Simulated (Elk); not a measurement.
Runs of Elk 11.2.3 (patched build) on ScF3. The structure is cubic, space group Pm-3m (No. 221). Conventional cell: a = 4.012 Å, b = 4.012 Å, c = 4.012 Å, α = 90.00°, β = 90.00°, γ = 90.00°. Sc (site symmetry m-3m) is surrounded by 6 F at 2.01 Å. Around F (site symmetry 4/mmm) lie 2 Sc at 2.01 Å. 

```tsv
task	level	potentials or basis	muffin-tin radii	gmaxvr	lmaxapw	nxlo	lorbcnd	rgkmax	gap on the mesh (eV)	V0 of scaled cells (Å³/atom)	B0 (GPa)
equation of state	PBEsol	APW+lo converged	F 1.61, Sc 1.93 bohr	20	10	2	yes	10	-	16.25	(a)
band structure	PBEsol	APW+lo	F 1.64, Sc 1.97 bohr	14	9	-	-	8	6.30	-	-
band structure	LDA	APW+lo	F 1.64, Sc 1.97 bohr	14	9	-	-	8	6.22	-	-
equation of state	LDA	APW+lo converged	F 1.61, Sc 1.93 bohr	20	10	2	yes	10	-	15.69	(b)
```

Alike in all rows: no spin polarisation; cell as given; k mesh 7 × 7 × 7; smearing fermi-dirac 0.05 eV.

Q: Fill in the values left out.

A: (a) 96; (b) 108.

A k mesh can miss the band edges.

Not every run made on this cell is shown here.

Time and hardware: 4 timed runs behind this (inputs of 4 atoms) took 18 s to 30 min of wall time each, on 4 threads of AMD EPYC 9R45 (Zen 5) or Arm Neoverse V2. Of these: LDA band structure, 18 s; PBEsol equation of state, 30 min. Each time covers all that its run computed. The hosts were shared, so the times are rough.
